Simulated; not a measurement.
# CaCl2 (Hydrophilite) (Pnnm): further runs

The runs below take CaCl2 (Hydrophilite) through single point, with PBEsol.

All numbers are computed with an electronic-structure code; they aren't measurements. Logs are shortened: lines on timing, memory, paths and dates and some standing lists are left out, and cuts for length are marked.

**1. Starting point**

Symmetry: Pnnm, No. 58, orthorhombic system. Conventional cell: a = 6.240 Å, b = 6.430 Å, c = 4.200 Å, α = 90.00°, β = 90.00°, γ = 90.00°. Ca (site symmetry 2/m) has 6 Cl at 2.70 to 2.77 Å as nearest neighbours. Cl (site symmetry m) is surrounded by 3 Ca at 2.70 to 2.77 Å.

**2. Single point, PBEsol, 26.40 Å³/atom (volume scaled by 0.94)**

The input, input.yaml:

```yaml
crystal:
  lattice:
    - [6.1126173184, 0.0, 0.0]
    - [0.0, 6.298738679, 0.0]
    - [0.0, 0.0, 4.1142616566]
  atoms:
    - { symbol: Ca, position: [0.5, 0.5, 0.5] }
    - { symbol: Ca, position: [0.0, 0.0, 0.0] }
    - { symbol: Cl, position: [0.225, 0.825, 0.5] }
    - { symbol: Cl, position: [0.775, 0.175, 0.5] }
    - { symbol: Cl, position: [0.725, 0.675, 0.0] }
    - { symbol: Cl, position: [0.275, 0.325, 0.0] }
kpoints:
  mp_grid: { grid: [5, 4, 6] }
scf:
  occupations: { method: fermi_dirac, width: 0.05 }
hamiltonian:
  xc: pbesol
  pseudopotentials: { kind: all_electron, lapw: { basis_error: 0.001 } }
output:
  forces: true
  stress: true
  eigenvalues: true
```

Potentials or basis: all-electron LAPW, scalar-relativistic.

Started as:

```sh
$ dft run input.yaml --threads 4 --pin off --max-ram 12288MiB --backend cpu --events-out ev --progress --plain --runs-dir out
```

The log of the run:

```text
Warning: RAYON_NUM_THREADS=4 ignored (pool sized by the plan → 4); use --threads N
LAPW: plane waves up to 7.266 Å⁻¹, error target 1.0e-3 eV per atom; small_component_spin mean_spin; Cl in spheres of 1.279 Å, 15 of its electrons in bands, Dirac shells []; Ca in spheres of 1.370 Å, 16 of its electrons in bands, Dirac shells [] (how accurate: hamiltonian.pseudopotentials.lapw.basis_error, Limitations)
Engine: dft, x86_64-unknown-linux-gnu
Pseudopotentials: kind: all_electron
Pseudopotential: Ca, LAPW, valence charge 16, lapw/all_electron/scalar/gaussian/Ca, Koelling and Harmon's equation, gaussian nucleus
Pseudopotential: Cl, LAPW, valence charge 15, lapw/all_electron/scalar/gaussian/Cl, Koelling and Harmon's equation, gaussian nucleus
Functional definition: PBEsol
  exchange = pbesol_x
  correlation = pbesol_c
Crystal: 6 atoms, lattice volume = 158.406 Å³
Basis set: ecut = 201.14378991363427 eV, 1025 PW (Γ), exchange–correlation at level 2
Bands: 56, of which v1, the nominal top of the filled ones, is band 46 counted from 1 (45 counted from 0)
Symmetry: 8 space group operations
Space group: Pnnm (ITA 58), of the structure as read, at distance tolerance 5.4e-5 Å
k-points: 36 of 120
Non-local potential: Ca, projectors of the file, none
Non-local potential: Cl, projectors of the file, none
Initial density: superposition of atomic densities (chi_scale 0.1, normalization cell, long waves kept (reshape's long-wave potential 0.00 eV rms))
Initial wavefunctions: plane waves of lowest kinetic energy (no species holds an atomic orbital)
Functional: x = pbesol(κ = 0.804, μ = 0.12345679012345678), c = pbesol(β = 0.046)
iter 1 solved again at ethr=1.21e-3 eV; its pass at ethr=1.00e-1 eV (dr2=1.11e0 eV) is discarded
SCF iter   1: F=—  HF=-87154.821545 eV  |F-HF|=—  |Δ(HF+E_count)|=         —  Δρ=2.06e-2  dr2=1.11e0  ethr=1.21e-3  ⟨swp⟩=2.0  Hψ=13351  notcnv=0
preconditioner: auto → Resta (q_TF=auto, 2.492 Å⁻¹)  ε∞=2.6  [insulator: Δε(μ)=5.568 eV  Ē_g=15.378 eV  σ=0.050 eV  W_gap=1.00  n_scr=38 (ndim 8)  ℏωp=19.6 eV  f_vac=0.091  D(μ)=0.00/eV (n_scr^D=0)  ε∞_Penn≈2.6]
SCF iter   2: F=—  HF=-87154.453609 eV  |F-HF|=—  |Δ(HF+E_count)|=   3.68e-1  Δρ=9.83e-3  dr2=2.62e-1  ethr=1.21e-3  ⟨swp⟩=2.0  Hψ=6480  notcnv=0
SCF iter   3: F=—  HF=-87154.472868 eV  |F-HF|=—  |Δ(HF+E_count)|=   1.93e-2  Δρ=4.62e-3  dr2=6.35e-2  ethr=2.85e-4  ⟨swp⟩=2.0  Hψ=6397  notcnv=0
iter 4 solved again at ethr=1.28e-6 eV; its pass at ethr=6.90e-5 eV (dr2=1.18e-3 eV) is discarded
SCF iter   4: F=—  HF=-87154.493982 eV  |F-HF|=—  |Δ(HF+E_count)|=         —  Δρ=6.77e-4  dr2=1.18e-3  ethr=1.28e-6  ⟨swp⟩=2.0  Hψ=10569  notcnv=0
the basis was enlarged: its passes take 138.1 KiB over the memory plan, 4 of 4 planned eigensolver slots
SCF iter   5: F=—  HF=-87154.496049 eV  |F-HF|=—  |Δ(HF+E_count)|=   2.07e-3  Δρ=2.24e-4  dr2=9.11e-5  ethr=1.28e-6  ⟨swp⟩=3.0  Hψ=6541  notcnv=0
SCF iter   6: F=—  HF=-87154.496299 eV  |F-HF|=—  |Δ(HF+E_count)|=   2.50e-4  Δρ=7.83e-5  dr2=1.56e-5  ethr=9.91e-8  ⟨swp⟩=3.0  Hψ=6556  notcnv=0
SCF iter   7: F=—  HF=-87154.496358 eV  |F-HF|=—  |Δ(HF+E_count)|=   5.85e-5  Δρ=1.32e-5  dr2=5.44e-7  ethr=1.70e-8  ⟨swp⟩=3.0  Hψ=6660  notcnv=0
SCF iter   8: F=-87154.496359 eV  HF=-87154.496359 eV  |F-HF|=5.66e-8  |Δ(HF+E_count)|=   1.31e-6  Δρ=3.31e-6  dr2=2.85e-8  ethr=5.91e-10  ⟨swp⟩=3.0  Hψ=6664  notcnv=0
SCF 1 converged in 8 iterations: F = -87154.496359 eV  dr2 = 2.85e-8
SCF converged after 8 iterations
Free energy (F): -87154.496359 eV
Harris-Foulkes:  -87154.496359 eV  (|F-HF|=5.66e-8)
Internal energy: -87154.496359 eV  (E = F + TS)
E sigma→0 (E₀):  -87154.496359 eV
Fermi energy:    5.365297 eV
--- Per-component energies (eV) ---
  E_band       = -10495.839266
  E_kinetic    = 87690.546246
  E_xc         = -4918.131319
  E_electrostatic = -169926.911287  (all electrons and nuclei)
  E_smearing   = -0.000000  (= −TS)
  E_closure    = 0.000000  (closes the sum)
  E_atoms      = -87128.021097  (free atoms, spherical and without spin; not in F)
  Σ components = -87154.496359   (vs F -87154.496359, Δ=0.00e0)
  Basis errors (estimates in eV, not in F): energy 5.4e-4 per atom: plane waves 5.0e-4 (2.8e-4 summed), levels above the bands 1.4e-47, relativity 5.5e-9, radial functions 3.8e-5, core shells 2.7e-7; eigenvalues (radial functions only) 2.1e-6; not estimated: angular momenta, meshes, grids; target (lapw.basis_error) 1.0e-3; muffin-tin radii Cl 1.279 Å, Ca 1.370 Å
--- Forces (eV/Å), atoms counted from 1 ---
  atom   1  Ca    -0.00000000     0.00000000     0.00000000
  atom   2  Ca    -0.00000000    -0.00000000     0.00000000
  atom   3  Cl    -0.09672780     0.14578210     0.00000000
  atom   4  Cl     0.09672780    -0.14578210    -0.00000000
  atom   5  Cl    -0.09672780    -0.14578210     0.00000000
  atom   6  Cl     0.09672780     0.14578210    -0.00000000
  max |Σ_I F_I| component: 2.17e-19 eV/Å
--- Stress (GPa, compression-positive) ---
        1.522748      -0.000000      -0.000000
       -0.000000       1.902137       0.000000
       -0.000000       0.000000       0.864177
  P = ⅓ Tr σ = 1.4297 GPa (14.297 kbar)
--- Band table (eV; the first three rows and the last of 36) ---
  k-point 0: bands = ["-322.4911", "-322.4911", "-322.4869", "-322.4869", "-322.4845", "-322.4845", "-240.6426", "-240.6426", "-240.6426", "-240.6426", "-179.8657", "-179.8657", "-179.8657", "-179.8657", "-179.8535", "-179.8535", "-179.8535", "-179.8535", "-179.8195", "-179.8195", "-179.8195", "-179.8195", "-35.2690", "-35.2669", "-16.4756", "-16.4743", "-16.4018", "-16.4009", "-16.3810", "-16.3720", "-10.5144", "-10.0501", "-9.8843", "-9.8709", "-0.2324", "0.7122", "0.7572", "1.1785", "1.3997", "1.4390", "1.4410", "1.5085", "2.2685", "2.5399", "2.5543", "2.6781", "7.9873", "8.2590", "8.7659", "8.9628", "9.1313", "9.1481", "9.7535", "10.2842", "10.4425", "10.6140"]
  k-point 1: bands = ["-322.4911", "-322.4911", "-322.4869", "-322.4869", "-322.4845", "-322.4845", "-240.6426", "-240.6426", "-240.6426", "-240.6426", "-179.8657", "-179.8657", "-179.8657", "-179.8657", "-179.8535", "-179.8535", "-179.8535", "-179.8535", "-179.8195", "-179.8195", "-179.8195", "-179.8195", "-35.2680", "-35.2662", "-16.4658", "-16.4640", "-16.4103", "-16.4031", "-16.4006", "-16.3990", "-10.4286", "-10.0225", "-9.9055", "-9.8939", "-0.0869", "0.7967", "0.8411", "1.0437", "1.2159", "1.2603", "1.5610", "1.6712", "1.8802", "2.4101", "2.4392", "2.5646", "8.3369", "8.7285", "8.8512", "9.0085", "9.0199", "9.1526", "9.8858", "10.3145", "10.7043", "10.7373"]
  k-point 2: bands = ["-322.4911", "-322.4911", "-322.4869", "-322.4869", "-322.4845", "-322.4845", "-240.6426", "-240.6426", "-240.6426", "-240.6426", "-179.8657", "-179.8657", "-179.8657", "-179.8657", "-179.8535", "-179.8535", "-179.8535", "-179.8535", "-179.8195", "-179.8195", "-179.8195", "-179.8195", "-35.2658", "-35.2648", "-16.4675", "-16.4642", "-16.4460", "-16.4437", "-16.3977", "-16.3955", "-10.2319", "-9.9925", "-9.9475", "-9.9408", "0.2707", "0.8282", "0.8455", "1.0014", "1.1822", "1.1840", "1.2144", "1.6652", "1.6828", "2.1830", "2.1833", "2.2234", "8.9190", "8.9631", "8.9880", "9.1039", "9.4559", "9.6439", "9.9275", "10.4682", "10.7109", "10.7565"]
  k-point 35: bands = ["-322.4911", "-322.4911", "-322.4869", "-322.4869", "-322.4845", "-322.4845", "-240.6426", "-240.6426", "-240.6426", "-240.6426", "-179.8657", "-179.8657", "-179.8657", "-179.8657", "-179.8535", "-179.8535", "-179.8535", "-179.8535", "-179.8195", "-179.8195", "-179.8195", "-179.8195", "-35.2644", "-35.2644", "-16.4967", "-16.4967", "-16.4333", "-16.4333", "-16.3951", "-16.3951", "-10.0292", "-10.0292", "-9.9892", "-9.9892", "0.1753", "0.1753", "0.5995", "0.5995", "1.3861", "1.3861", "1.5879", "1.5879", "2.2073", "2.2073", "2.3639", "2.3639", "8.7245", "8.7245", "9.1438", "9.1438", "9.7730", "9.7730", "10.3824", "10.3824", "10.5226", "10.5226"]
```

It took 7.7 s on 4 threads of Intel Xeon Platinum 8559C (Emerald Rapids), shared host; peak memory 0.66 GiB.

What came out:

- Free energy: -87154.4964 eV
- Pressure: 1.4 GPa
- Largest force: 0.175 eV/Å
- Band gap on the k mesh: 5.31 eV, direct

Caveat: an odd mesh through Γ misses points on the zone boundary, where band edges often lie.

**3. Single point, PBEsol, 26.96 Å³/atom (volume scaled by 0.96)**

input.yaml: that of step 2 with these lines changed.

```diff
@@ -2,5 +2,5 @@
   lattice:
-    - [6.1126173184, 0.0, 0.0]
-    - [0.0, 6.298738679, 0.0]
-    - [0.0, 0.0, 4.1142616566]
+    - [6.1556653375, 0.0, 0.0]
+    - [0.0, 6.3430974552, 0.0]
+    - [0.0, 0.0, 4.1432362849]
   atoms:
```

Potentials or basis: all-electron LAPW, scalar-relativistic.

Started as:

```sh
$ dft run input.yaml --threads 4 --pin off --max-ram 12288MiB --backend cpu --events-out ev --progress --plain --runs-dir out
```

Run time: 8.9 s. Hardware: 4 threads of Intel Xeon Platinum 8559C (Emerald Rapids), shared host; peak memory 0.64 GiB.

It converged, with:

```
Free energy            : -87154.5171 eV
Pressure               : 0.6 GPa
Largest force          : 0.181 eV/Å
Band gap on the k mesh : 5.31 eV, direct
```

Caveat: an odd mesh through Γ misses points on the zone boundary, where band edges often lie.

**4. Single point, PBEsol, 27.52 Å³/atom (volume scaled by 0.98)**

input.yaml: that of step 3 with these lines changed.

```diff
@@ -2,5 +2,5 @@
   lattice:
-    - [6.1556653375, 0.0, 0.0]
-    - [0.0, 6.3430974552, 0.0]
-    - [0.0, 0.0, 4.1432362849]
+    - [6.1981195435, 0.0, 0.0]
+    - [0.0, 6.3868443373, 0.0]
+    - [0.0, 0.0, 4.1718112312]
   atoms:
```

Started as:

```sh
$ dft run input.yaml --threads 4 --pin off --max-ram 12288MiB --backend cpu --events-out ev --progress --plain --runs-dir out
```

Wall time 8.7 s (4 threads of Intel Xeon Platinum 8559C (Emerald Rapids), shared host); peak memory 0.66 GiB.

Results (log left out):

- Free energy: -87154.5206 eV
- Pressure: -0.2 GPa
- Largest force: 0.189 eV/Å
- Band gap on the k mesh: 5.30 eV, direct

Caveat: an odd mesh through Γ misses points on the zone boundary, where band edges often lie.

**5. Single point, PBEsol, 28.09 Å³/atom**

input.yaml: that of step 4 with these lines changed.

```diff
@@ -2,5 +2,5 @@
   lattice:
-    - [6.1981195435, 0.0, 0.0]
-    - [0.0, 6.3868443373, 0.0]
-    - [0.0, 0.0, 4.1718112312]
+    - [6.24, 0.0, 0.0]
+    - [0.0, 6.43, 0.0]
+    - [0.0, 0.0, 4.2]
   atoms:
```

Started as:

```sh
$ dft run input.yaml --threads 4 --pin off --max-ram 12288MiB --backend cpu --events-out ev --progress --plain --runs-dir out
```

It took 8.7 s on 4 threads of Intel Xeon Platinum 8559C (Emerald Rapids), shared host; peak memory 0.64 GiB.

The run converged. Its results:

| Property | Result |
| --- | --- |
| Free energy | -87154.5085 eV |
| Pressure | -0.9 GPa |
| Largest force | 0.197 eV/Å |
| Band gap on the k mesh | 5.29 eV, direct |

Caveat: an odd mesh through Γ misses points on the zone boundary, where band edges often lie.

**6. Single point, PBEsol, 28.65 Å³/atom (volume scaled by 1.02)**

input.yaml: that of step 5 with these lines changed.

```diff
@@ -2,5 +2,5 @@
   lattice:
-    - [6.24, 0.0, 0.0]
-    - [0.0, 6.43, 0.0]
-    - [0.0, 0.0, 4.2]
+    - [6.2813257077, 0.0, 0.0]
+    - [0.0, 6.4725840225, 0.0]
+    - [0.0, 0.0, 4.2278153802]
   atoms:
```

Potentials or basis: all-electron LAPW, scalar-relativistic.

Started as:

```sh
$ dft run input.yaml --threads 4 --pin off --max-ram 12288MiB --backend cpu --events-out ev --progress --plain --runs-dir out
```

Run time: 8 s. Hardware: 4 threads of Intel Xeon Platinum 8559C (Emerald Rapids), shared host; peak memory 0.65 GiB.

It converged, with:

| Quantity | Value |
| --- | --- |
| Free energy | -87154.4826 eV |
| Pressure | -1.5 GPa |
| Largest force | 0.205 eV/Å |
| Band gap on the k mesh | 5.28 eV, direct |

Caveat: an odd mesh through Γ misses points on the zone boundary, where band edges often lie.

**7. Single point, PBEsol, 29.21 Å³/atom (volume scaled by 1.04)**

input.yaml: that of step 6 with these lines changed.

```diff
@@ -2,5 +2,5 @@
   lattice:
-    - [6.2813257077, 0.0, 0.0]
-    - [0.0, 6.4725840225, 0.0]
-    - [0.0, 0.0, 4.2278153802]
+    - [6.3221146798, 0.0, 0.0]
+    - [0.0, 6.5146149666, 0.0]
+    - [0.0, 0.0, 4.255269496]
   atoms:
```

Started as:

```sh
$ dft run input.yaml --threads 4 --pin off --max-ram 12288MiB --backend cpu --events-out ev --progress --plain --runs-dir out
```

Wall time 8.9 s (4 threads of Intel Xeon Platinum 8559C (Emerald Rapids), shared host); peak memory 0.65 GiB.

It converged, with:

* Free energy: -87154.4444 eV
* Pressure: -2.1 GPa
* Largest force: 0.213 eV/Å
* Band gap on the k mesh: 5.27 eV, direct

Caveat: an odd mesh through Γ misses points on the zone boundary, where band edges often lie.

**8. Single point, PBEsol, 29.77 Å³/atom (volume scaled by 1.06)**

input.yaml: that of step 7 with these lines changed.

```diff
@@ -2,5 +2,5 @@
   lattice:
-    - [6.3221146798, 0.0, 0.0]
-    - [0.0, 6.5146149666, 0.0]
-    - [0.0, 0.0, 4.255269496]
+    - [6.3623840119, 0.0, 0.0]
+    - [0.0, 6.5561104482, 0.0]
+    - [0.0, 0.0, 4.2823738542]
   atoms:
```

Started as:

```sh
$ dft run input.yaml --threads 4 --pin off --max-ram 12288MiB --backend cpu --events-out ev --progress --plain --runs-dir out
```

It took 8.3 s on 4 threads of Intel Xeon Platinum 8559C (Emerald Rapids), shared host; peak memory 0.61 GiB.

The run converged. Its results:

```
Free energy            : -87154.3951 eV
Pressure               : -2.6 GPa
Largest force          : 0.221 eV/Å
Band gap on the k mesh : 5.24 eV, direct
```

Caveat: an odd mesh through Γ misses points on the zone boundary, where band edges often lie.
